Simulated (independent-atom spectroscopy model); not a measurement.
Electron backscattering and penetration of Sb₂S₃

Material: Sb₂S₃, density 4.376 g/cm³ (from a DFT-relaxed cell). Monte Carlo simulation with 6000 electron tracks, free-atom Dirac elastic cross sections and the Joy-Luo stopping power; no straggling, secondaries or channelling.

Input settings:

```yaml
task: "sem"
elements: ["Sb", "S"]
counts: [2, 3]
density: 4.376   # g/cm^3
beam_energy: [10, 15, 20]   # keV
tilt: 0   # deg
```

Beam tilt 0° from the normal.

```csv
beam (keV),backscatter coefficient,mean exit energy / beam energy,depth holding 99 % of tracks (nm),median deposition depth (nm),radius holding 90 % of exits (nm)
10,0.34,0.71,690,210,370
15,0.34,0.71,1300,410,720
20,0.35,0.71,2100,630,1200
```

Run: 1.7 s of CPU time on 1 thread of Intel(R) Xeon(R) Processor @ 2.60GHz (shared host), peak memory 0.87 GiB.
